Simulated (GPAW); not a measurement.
# WO3 (P4/nmm) in GPAW: reference runs

How does WO3 come out in PBE? The cell is run as given.

All numbers are computed with GPAW 26.7.0; they aren't measurements. Logs are shortened: lines on timing, memory, paths and dates and some standing lists are left out, and cuts for length are marked. The log counts tension as positive stress, the text compression.

## 1. The structure

Symmetry: P4/nmm, No. 129, tetragonal system. Conventional cell: a = 5.303 Å, b = 5.303 Å, c = 3.935 Å, α = 90.00°, β = 90.00°, γ = 90.00°. W (site symmetry 4mm) has 5 O at 1.73 to 1.89 Å as nearest neighbours. O (site symmetry 4mm) is surrounded by 1 W at 1.73 Å. O (site symmetry 2/m) has 2 W at 1.89 Å as nearest neighbours.

## 2. Single point, PBE

run.py reads:

```python
from ase import Atoms
from ase.dft.bandgap import bandgap
from ase.io import write
from ase.units import Bohr, GPa
from gpaw import GPAW, PW
from gpaw.elf import elf_from_dft_calculation

atoms = Atoms(['W', 'W', 'O', 'O', 'O', 'O', 'O', 'O'],
              cell=[[5.3031, 0.0, 0.0],
                    [0.0, 5.3031, 0.0],
                    [0.0, 0.0, 3.9348]],
              scaled_positions=[[0.0, 0.5, 0.0664],
                                [0.5, 0.0, 0.9336],
                                [0.0, 0.5, 0.506],
                                [0.5, 0.0, 0.494],
                                [0.25, 0.25, 0.0],
                                [0.75, 0.25, 0.0],
                                [0.75, 0.75, 0.0],
                                [0.25, 0.75, 0.0]],
              pbc=True)

calc = GPAW(mode=PW(800),
            xc='PBE',
            kpts={'size': (5, 5, 7), 'gamma': True},
            occupations={'name': 'fermi-dirac', 'width': 0.05},
            nbands=55,
            convergence={'density': 1e-05, 'energy': 1e-05},
            maxiter=150,
            txt='gpaw.txt')
atoms.calc = calc
energy = atoms.get_potential_energy()
forces = atoms.get_forces()
stress = atoms.get_stress()
calc.write('gs.gpw')
write('result.traj', atoms)
print(f'Energy: {energy:.6f} eV')
print('Forces (eV/A):')
print(forces.round(4))
print('Stress (GPa):', (stress / GPa).round(3))
print('Fermi level:', round(calc.get_fermi_level(), 4), 'eV')
print(f'Gap: {bandgap(calc)[0]:.4f} eV, direct: {bandgap(calc, direct=True)[0]:.4f} eV')

# fields on the real-space grid
write('density.cube', atoms, data=calc.get_pseudo_density() * Bohr**3)
write('potential.cube', atoms, data=calc.get_electrostatic_potential())
write('elf.cube', atoms, data=elf_from_dft_calculation(calc).data)
```

Potentials or basis: GPAW PAW data sets (gpaw-data 1.2.1), pw.

Command:

```sh
OMP_NUM_THREADS=1 python run.py
```

gpaw.txt:

```text
__  _  _
 | _ |_)|_||  |
 |__||  | ||/\| - 26.7.0

Input parameters:
  mode=PW(ecut=800.0),
  convergence={'density': 1e-05, 'energy': 1e-05},
  kpts=MonkhorstPack(size=(5, 5, 7), gamma=True),
  maxiter=150,
  nbands=55,
  occupations=Occupations(name='fermi-dirac', width=0.05),
  xc=XC(name='PBE')

Diagonalizing LCAO Hamiltonian
Converting LCAO to pw mode
    .------------.
   /|            |
  / |            |
 *  |   W        |
 | O|            |
 |  .------------.
 | W  O O    O  /
 |/  O     O   /
 *------------*

Atoms  # Å, Bohr magnetons
|   | symbol |        x |        y |        z |    initial magnetic moments |
|---|--------|----------|----------|----------|-----------------------------|
| 0 |      W | 0.000000 | 2.651550 | 0.261271 | ( 0.0000,  0.0000,  0.0000) |
| 1 |      W | 2.651550 | 0.000000 | 3.673529 | ( 0.0000,  0.0000,  0.0000) |
| 2 |      O | 0.000000 | 2.651550 | 1.991009 | ( 0.0000,  0.0000,  0.0000) |
| 3 |      O | 2.651550 | 0.000000 | 1.943791 | ( 0.0000,  0.0000,  0.0000) |
| 4 |      O | 1.325775 | 1.325775 | 0.000000 | ( 0.0000,  0.0000,  0.0000) |
| 5 |      O | 3.977325 | 1.325775 | 0.000000 | ( 0.0000,  0.0000,  0.0000) |
| 6 |      O | 3.977325 | 3.977325 | 0.000000 | ( 0.0000,  0.0000,  0.0000) |
| 7 |      O | 1.325775 | 3.977325 | 0.000000 | ( 0.0000,  0.0000,  0.0000) |

Unit cell  # Å
| periodic |        x |        y |        z |  lengths |    angles |
|----------|----------|----------|----------|----------|-----------|
|      yes | 5.303100 | 0.000000 | 0.000000 | 5.303100 | 90.000000 |
|      yes | 0.000000 | 5.303100 | 0.000000 | 5.303100 | 90.000000 |
|      yes | 0.000000 | 0.000000 | 3.934800 | 3.934800 | 90.000000 |

Number of symmetries: 8
Symmetry operations  # r_c * U_cc + t_c -> r_c
|   | kind |            matrix            |
|---|------|------------------------------|
| 0 |  E   |  1, 0, 0,  0, 1, 0,  0, 0, 1 |
| 1 |  σ   |  1, 0, 0,  0,-1, 0,  0, 0, 1 |
| 2 |  C2  |  0, 1, 0,  1, 0, 0,  0, 0,-1 |
| 3 |  S4  |  0, 1, 0, -1, 0, 0,  0, 0,-1 |
| 4 |  S4  |  0,-1, 0,  1, 0, 0,  0, 0,-1 |
| 5 |  C2  |  0,-1, 0, -1, 0, 0,  0, 0,-1 |
| 6 |  σ   | -1, 0, 0,  0, 1, 0,  0, 0, 1 |
| 7 |  C2  | -1, 0, 0,  0,-1, 0,  0, 0, 1 |

BZ-sampling:
  Number of BZ points: 175
  Number of IBZ points: 24

  Monkhorst-Pack size: [5, 5, 7]
  Monkhorst-Pack shift: [0, 0, 0]

K-points  # in reciprocal-cell coordinates
|     |                                coordinates |     weight |
|-----|--------------------------------------------|------------|
|   0 | (  0.00000000,   0.00000000,   0.00000000) | 0.00571429 |
|   1 | (  0.00000000,   0.00000000,   0.14285714) | 0.01142857 |
|   2 | (  0.00000000,   0.00000000,   0.28571429) | 0.01142857 |
|   3 | (  0.00000000,   0.00000000,   0.42857143) | 0.01142857 |
|   4 | (  0.20000000,   0.00000000,   0.00000000) | 0.02285714 |
|   5 | (  0.20000000,   0.00000000,   0.14285714) | 0.04571429 |
|   6 | (  0.20000000,   0.00000000,   0.28571429) | 0.04571429 |
|   7 | (  0.20000000,   0.00000000,   0.42857143) | 0.04571429 |
|   8 | (  0.20000000,   0.20000000,   0.00000000) | 0.02285714 |
|   9 | (  0.20000000,   0.20000000,   0.14285714) | 0.04571429 |
| ... |                                            |            |
|  23 | (  0.40000000,   0.40000000,   0.42857143) | 0.04571429 |

Plane wave coefficients: 5714
Cutoff: 800.0 eV

Spin-components: 1 (collinear spins)
Bands:           55
Projectors:      42
Spin-degeneracy: 2
Datatype:        complex128

Parallelization:
  kpt:    1
  domain: 1
  band:   1

Density:
  Valence electrons: 64.0
  Components: 1
  Grid points: [35 35 27]
  Charge: 0.0  # |e|

Potential:
  Grid points: [35 35 27]

species:
  W:
    name:    Tungsten
    Z:       74.0
    valence: 14
    core:    60
    charge:  0.0  # [|e|]
    compensation charges:
      type: gauss
      rc: 0.40  # [Å]
      lmax: 2
    cutoffs:
      filter: 2.36  # [Å]
      core: 3.02  # [Å]
    projectors
    | kind |    occ | energy [eV] | rcut [Å] |
    |------|--------|-------------|----------|
    |   5s |  2.000 |     -78.830 |    1.344 |
    |   6s |  2.000 |      -5.697 |    1.344 |
    |   5p |  6.000 |     -43.233 |    1.355 |
    |   6p |  0.000 |      -1.367 |    1.355 |
    |   5d |  4.000 |      -4.494 |    1.228 |
    |    d |        |      22.717 |    1.228 |

    Using partial waves for W as LCAO basis

  O:
    name:    Oxygen
    Z:       8.0
    valence: 6
    core:    2
    charge:  0.0  # [|e|]
    compensation charges:
      type: gauss
      rc: 0.21  # [Å]
      lmax: 2
    cutoffs:
      filter: 1.17  # [Å]
      core: 0.83  # [Å]
    projectors
    | kind |    occ | energy [eV] | rcut [Å] |
    |------|--------|-------------|----------|
    |   2s |  2.000 |     -23.961 |    0.688 |
    |   2p |  4.000 |      -9.029 |    0.598 |
    |    s |        |       3.251 |    0.688 |
    |    p |        |      18.182 |    0.598 |
    |    d |        |       0.000 |    0.619 |

    Using partial waves for O as LCAO basis

Reference energy: -889788.457117  # eV

eigensolver:
  PPCG
  Converge bands: occupied
  niter=2

density mixing:
  MSR1-Mixer
  Pratt-step length: 0.05
  Maximum mixing coefficient: 0.75
  Old densities: 10
  SVD Regularization: 0.005
  Good broyden scale: 1.0
  Trust region scale: 1.0
  Backstep threshold: 4.0
  History deletion threshold: 6.0
  Fourier metric: weight=20.0, sigma=0.015

occupation numbers:
  Fermi-Dirac:
    width: 0.0500  # eV

poisson solver:
  ecut: 6400.0  # eV

xc functional:
  name: PBE with 2 nearest neighbor stencil

convergence criteria:
- Maximum integral of absolute [dens]ity change: 1e-05 electrons / valence electron
- Maximum [total energy] change in last 3 cyles: 1e-05 eV / valence electron
- Maximum integral of absolute [eigenst]ate change: 4e-08 eV^2 / valence electron
maximum number of iterations: 150

SCF iterations
|iter     | |      energy | eigst |  dens |
|---------|-|-------------|-------|-------|
|iter:   1| |  -84.276658 | +0.31 |       |
|iter:   2| |  -80.371046 | -1.40 | -0.76 |
|iter:   3| |  -71.774546 | -0.63 | -0.82 |
|iter:   4| |  -71.671158 | -2.38 | -1.50 |
|iter:   5| |  -71.679855 | -2.73 | -1.72 |
|iter:   6| |  -71.669420 | -3.71 | -2.32 |
|iter:   7| |  -71.669182 | -4.80 | -2.98 |
|iter:   8| |  -71.669175c| -5.60 | -3.24 |
|iter:   9| |  -71.669179c| -6.88 | -3.80 |
|iter:  10| |  -71.669179c| -7.75c| -4.37 |
|iter:  11| |  -71.669179c| -8.27c| -5.14c|

Converged in 11 steps
Energy contributions relative to reference atoms: (reference = -889788.457117)

Energy contributions:
  Kinetic:          68.531971
  Coulomb:         -82.815951
  Zero:              1.802445
  External:          0.000000
  Xc:              -59.187582
  Entropy:          -0.000124
  Spinorbit:         0.000000
  ----------------------------
  Free energy:     -71.669241
  Extrapolated:    -71.669179

dipole moment: (-34.871752, -34.871752, -44.096077)  # |e|*Ang

Fermi level: 3.568
Eigenvalues  # (at kpt = [0.000, 0.000, 0.000])
| band index |      eig [eV] | occ [0-2] |
|------------|---------------|-----------|
|          0 |       -71.339 |     2.000 |
|        ... |               |           |
|         24 |         0.604 |     2.000 |
|         25 |         1.592 |     2.000 |
|         26 |         1.592 |     2.000 |
|         27 |         1.667 |     2.000 |
|         28 |         2.011 |     2.000 |
|         29 |         2.101 |     2.000 |
[... 8 lines left out ...]
|         38 |         8.712 |     0.000 |
|         39 |         8.837 |     0.000 |
|        ... |               |           |
|         54 |        21.320 |     0.000 |

Gap: 0.611 eV
Transition (v -> c):
  (s=0, k=3, n=31, [0.00, 0.00, 0.43]) -> (s=0, k=0, n=32, [0.00, 0.00, 0.00])
Direct/indirect transitions are different
Direct gap: 0.619 eV
Transition at: (s=0, k=0, n=31, [0.00, 0.00, 0.00])

Forces  # eV/Ang
|        x |        y |        z |
|----------|----------|----------|
|  0.00000 |  0.00000 | -0.58805 |  # W    0
|  0.00000 |  0.00000 |  0.58805 |  # W    1
|  0.00000 |  0.00000 |  0.91437 |  # O    2
| -0.00000 |  0.00000 | -0.91437 |  # O    3
| -0.00002 | -0.00002 |  0.00000 |  # O    4
|  0.00002 | -0.00002 | -0.00000 |  # O    5
|  0.00002 |  0.00002 |  0.00000 |  # O    6
| -0.00002 |  0.00002 |  0.00000 |  # O    7

Stress tensor  # eV/Ang^3
|         x |         y |         z |
|-----------|-----------|-----------|
| -0.040479 |  0.000000 |  0.000000 |
|  0.000000 | -0.040479 |  0.000000 |
|  0.000000 |  0.000000 | -0.056242 |

# Writing to gs.gpw (mode='')
```

It took 2.6 min on 1 thread of Arm Neoverse V2, shared host; peak memory 0.35 GiB.

Results:

```
Free energy            : -71.6692 eV
Pressure               : 7.3 GPa
Largest force          : 0.914 eV/Å
Band gap on the k mesh : 0.61 eV, indirect (least direct gap 0.62 eV)
```

Forces on the atoms (eV/Å):
```
W    0.000  0.000 -0.588
W    0.000  0.000  0.588
O    0.000  0.000  0.914
O    0.000  0.000 -0.914
O    0.000  0.000  0.000
O    0.000  0.000  0.000
O    0.000  0.000  0.000
O    0.000  0.000  0.000
```

Caveat: spin-orbit coupling is left out, which moves the levels of the heavy elements; an odd mesh through Γ misses points on the zone boundary, where band edges often lie; the cell was measured hot, at 1200 K.
